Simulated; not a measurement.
A 7-atom cell of Ag2HgI4 started from a crystallographic database at its r2SCAN geometry, run in a plane-wave code at 2 levels of theory. No magnetic order and no zero-point or thermal motion.

The PBE+SOC input:
```yaml
crystal:
  lattice:
    - [-3.2136242449, 3.2136242449, 6.4738282802]
    - [3.2136242449, -3.2136242449, 6.4738282802]
    - [3.2136242449, 3.2136242449, -6.4738282802]
  atoms:
    - { symbol: Ag, position: [0.5, 0.5, 0.0] }
    - { symbol: Ag, position: [0.75, 0.25, 0.5] }
    - { symbol: Hg, position: [0.0, 0.0, 0.0] }
    - { symbol: I, position: [0.3673929998, 0.3954772848, 0.4994037682] }
    - { symbol: I, position: [0.6045227152, 0.1039264835, 0.971915715] }
    - { symbol: I, position: [0.8960735165, 0.8679892316, 0.5005962318] }
    - { symbol: I, position: [0.1320107684, 0.6326070002, 0.028084285] }
kpoints:
  mp_grid: { grid: [6, 6, 6] }
  band_path:
    path:
      - [0.0, 0.0, 0.0]
      - [0.0, 0.0, 0.5]
      - [0.25, 0.25, 0.25]
      - [0.0, 0.5, 0.0]
      - [0.5, 0.5, -0.5]
      - [0.3116038491, 0.6883961509, -0.3116038491]
      - [-0.3116038491, 0.3116038491, 0.3116038491]
      - [-0.1232076982, 0.1232076982, 0.5]
      - [0.5, 0.5, -0.1232076982]
    npoints: 1
hamiltonian:
  xc: pbe
scf:
  occupations: { method: fermi_dirac, width: 0.02 }
  n_extra_bands: 10
magnetization:
  noncollinear: true
  spin_orbit: true
output:
  forces: true
  stress: true
  eigenvalues: true
```

Main results, then, where recorded, the levels near the gap in eV from the Fermi energy (columns number the bands from 0), one row a point of the path (Γ, X, P, N, M, S, S₀, R, G):
```
Crystal: 7 atoms, lattice volume = 267.431 Å³
Symmetry: 4 space group operations + 4 with time reversal
Magnetic group: BNS 82.40 (UNI 700)
```
```
Basis set: ecut = 420 eV, 5245 PW (Γ)
k-points: 36 of 216 (time reversal used)
SCF converged after 10 iterations
Free energy (F): -59105.761442 eV
Fermi energy:    6.418607 eV
--- Forces (eV/Å), atoms counted from 1 ---
  atom   1  Ag      0.00000      0.00000      0.00000
  atom   2  Ag      0.00000      0.00000      0.00000
  atom   3  Hg      0.00000      0.00000      0.00000
  atom   4  I       0.04304      0.01641      0.04505
  atom   5  I       0.01641    -0.04304    -0.04505
  atom   6  I     -0.04304    -0.01641      0.04505
  atom   7  I     -0.01641      0.04304    -0.04505
--- Stress (GPa, compression-positive) ---
        0.710255       0.000000       0.000000
        0.000000       0.710255       0.000000
        0.000000       0.000000       0.715413
  P = ⅓ Tr σ = 0.7120 GPa (7.120 kbar)
```

With PBE+SOC the gap is 1.00 eV and direct, at Γ.

**Question.** In the first input these blocks are replaced (the band path and keys that only write files left aside):
```yaml
kpoints:
  mp_grid: { grid: [4, 4, 4] }
hamiltonian:
  xc: hse06
scf:
  occupations: { method: fixed }
  n_extra_bands: 5
```
(magnetization left out)
What comes out?

**Answer.**
```
Basis set: ecut = 420 eV, 5245 PW (Γ)
k-points: 14 of 64 (time reversal used)
Exchange kernel: α = 0.2500, screened, ω = 0.2079 Å⁻¹, Wigner–Seitz truncation, v(0) = 1046.8960 eV·Å³, q-mesh 4×4×4
hybrid outer 1: dexx = +3.632e-2 eV, tail = 1.30e-4 eV
hybrid outer 2: dexx = +1.803e-6 eV, tail = 7.35e-8 eV, Δε = 2.97e-3 eV, ΔF = 4.25e-3 eV/Å
hybrid SCF converged: 2 outer / 12 inner (+3 warm-up)
Free energy (F): -59077.311836 eV
Fermi energy:    4.950764 eV
--- Forces (eV/Å), atoms counted from 1 ---
  atom   1  Ag      0.00000      0.00000      0.00000
  atom   2  Ag      0.00000      0.00000      0.00000
  atom   3  Hg      0.00000      0.00000      0.00000
  atom   4  I     -0.06099    -0.06679    -0.05952
  atom   5  I     -0.06679      0.06099      0.05952
  atom   6  I       0.06099      0.06679    -0.05952
  atom   7  I       0.06679    -0.06099      0.05952
--- Stress (GPa, compression-positive) ---
        0.267340       0.000000       0.000000
        0.000000       0.267340       0.000000
        0.000000       0.000000       0.232817
  P = ⅓ Tr σ = 0.2558 GPa (2.558 kbar)
```
```tsv
band_58	band_59	band_60	band_61	band_62	band_63	band_64	band_65
-1.545	-1.477	-0.046	0.000	0.000	2.224	4.629	4.901
-0.779	-0.636	-0.560	-0.511	-0.469	2.578	4.642	4.883
-1.003	-0.737	-0.576	-0.537	-0.490	2.700	4.692	4.754
-1.178	-1.089	-0.922	-0.712	-0.466	3.195	5.166	5.673
-1.133	-0.937	-0.937	-0.711	-0.711	2.925	4.777	4.913
-1.355	-1.090	-1.069	-0.624	-0.444	3.143	5.179	5.343
-1.355	-1.090	-1.069	-0.624	-0.444	3.143	5.179	5.343
-0.848	-0.712	-0.685	-0.544	-0.538	2.717	4.792	5.050
-0.848	-0.712	-0.685	-0.544	-0.538	2.717	4.792	5.050
```
HSE06 gives a direct gap of 2.22 eV at Γ. The mean stress, +0.3 GPa, is small, and the program warns that its thresholds are loose for a hybrid's stress.

The hybrids run on coarser meshes, which limits their stresses and small splittings of levels.

Totals of different functionals, or with and without spin-orbit coupling, can't be compared.

Only the levels marked +SOC include spin-orbit coupling.

Run times: 5 timed runs behind this (inputs of 7 atoms) took 12 s to 3.7 min of wall time each (median 1.9 min), on 2 threads of AMD EPYC 7R13 (Zen 3), plus one NVIDIA H100 GPU for 2 of the runs. Of these: PBE band structure, 54 s on 2 threads; HSE06 single point, 1.9 min on one NVIDIA H100 GPU, with 2 threads; PBE relaxation, 2.2 min on 2 threads; r2SCAN relaxation, 3.7 min on 2 threads. Launch command of the longest: `dft run input.yaml --threads 2 --pin off --max-ram 18432MiB --backend cpu --events-out ev --progress --plain --runs-dir out`. The times give a sense of scale, and aren't a controlled comparison. The hosts were shared with other jobs. The program was a development build.
